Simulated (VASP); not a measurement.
Input of a VASP 6.6.1 run:

File INCAR:

```
SYSTEM = TlCl
PREC = Accurate
ENCUT = 520
EDIFF = 1E-6
ISMEAR = 0
SIGMA = 0.05
LREAL = .FALSE.
LASPH = .TRUE.
NELM = 100
ALGO = Fast
ISIF = 2
LWAVE = .FALSE.
LCHARG = .FALSE.
GGA = PE
IVDW = 12
NBANDS = 28
```

KPOINTS

```
Automatic mesh
0
G
  6 6 6
  0 0 0
```

The input POSCAR:

```
TlCl
1.0
    2.1356881468     -6.1110168906      0.0000000000
    2.1356881468      6.1110168906      0.0000000000
    0.0000000000      0.0000000000      4.7170688900
Tl Cl
2 2
Direct
    0.3868549800      0.6131450200      0.7500000000
    0.6131450200      0.3868549800      0.2500000000
    0.8565043900      0.1434956100      0.2500000000
    0.1434956100      0.8565043900      0.7500000000
```

Potentials or basis: VASP PAW PBE potentials, release 64 (Tl_d, Cl).

The run is started by

```console
$ cat potpaw_PBE.64/Tl_d/POTCAR potpaw_PBE.64/Cl/POTCAR > POTCAR
$ mpirun -np 1 vasp_std > vasp.out
```

Task: Estimate the dispersion energy per atom.

Result: -0.232 eV.

Task: Predict the pressure.

Result: 0.2 GPa.

Stress tensor (GPa, compression positive):
```
0.08 0.00 0.00
0.00 0.26 0.00
0.00 0.00 0.28
```

Timing: the PBE+D3(BJ) single point behind this (4 atoms in its input) took 82 s on one MPI rank of Intel Xeon 6975P-C (Granite Rapids). The host was shared with other jobs, which can slow a run.
